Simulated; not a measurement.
Crystal: SiO2.

```
CELL_PARAMETERS angstrom
4.91497 0.00000 0.00000
-2.45748 4.25649 0.00000
0.00000 0.00000 5.43130
ATOMIC_POSITIONS crystal
Si 0.46891 0.00000 0.33333
Si 0.00000 0.46891 0.66667
Si 0.53109 0.53109 0.00000
O 0.85583 0.58661 0.88178
O 0.73078 0.14417 0.54844
O 0.41339 0.26922 0.21511
O 0.14417 0.73078 0.45156
O 0.58661 0.85583 0.11822
O 0.26922 0.41339 0.78489
```

The cell comes from a database or a generator and needn't be the stable form of this composition.

| Quantity | Value |
| --- | --- |
| Program | unnamed code |
| Task | relaxation of cell and atoms |
| Functional | revPBE |
| Dispersion | D3(BJ) |
| Potentials or basis | built-in PAW |
| Cutoff | 420 eV (not typed: the program's choice for these potentials) |
| k mesh | 6 × 6 × 5 |
| Occupations | fermi-dirac, width 0.05 eV |
| Spin | no spin polarisation |

At the start: volume 12.63 Å³/atom.

Task: How do energy, volume and symmetry change on relaxing?

Result: It ends after 9 steps and the volume is 12.39 Å³/atom (-1.9 %); space group P3_121 (No. 152, to 0.05 Å).

The path:
```csv
step,energy change (eV),largest force (eV/Å),volume (Å³)
1,0.0000,0.3932,113.63
2,-0.0207,0.2772,114.42
3,-0.0360,0.0903,115.17
4,-0.0532,0.0802,113.58
5,-0.0658,0.0316,111.91
6,-0.0665,0.0047,111.73
7,-0.0603,0.0046,111.73
8,-0.0613,0.0005,111.49
9,-0.0605,0.0005,111.49
```

Final structure:
```
Si O
1.0
     4.88270    0.00000    0.00000
    -2.44135    4.22854    0.00000
     0.00000    0.00000    5.39982
Si O
3 6
Direct
  0.46254 0.00000 0.33333
  0.00000 0.46254 0.66667
  0.53746 0.53746 0.00000
  0.87201 0.59221 0.89163
  0.72020 0.12799 0.55830
  0.40779 0.27980 0.22497
  0.12799 0.72020 0.44170
  0.59221 0.87201 0.10837
  0.27980 0.40779 0.77503
```

Caveat: the plane-wave basis is chosen anew once the cell has moved, so the energies of steps on either side of that aren't comparable; the pressure holds a Pulay correction of +0.6 GPa for the finite cutoff; the PAW data sets come from PBE, with cores solved anew for the run's functional, which leaves a small shift of forces and pressure.

Time and hardware: a run of the revPBE+D3(BJ) cell relaxation behind this (9 atoms in its input) took 32 s (wall time) on 4 threads of Arm Neoverse V1, with a peak memory of 0.44 GiB. The command was `dft run input.yaml --threads 4 --pin off --max-ram 11264MiB --backend cpu --events-out ev --progress --plain --runs-dir out`. The host was shared, and the program was a development build.
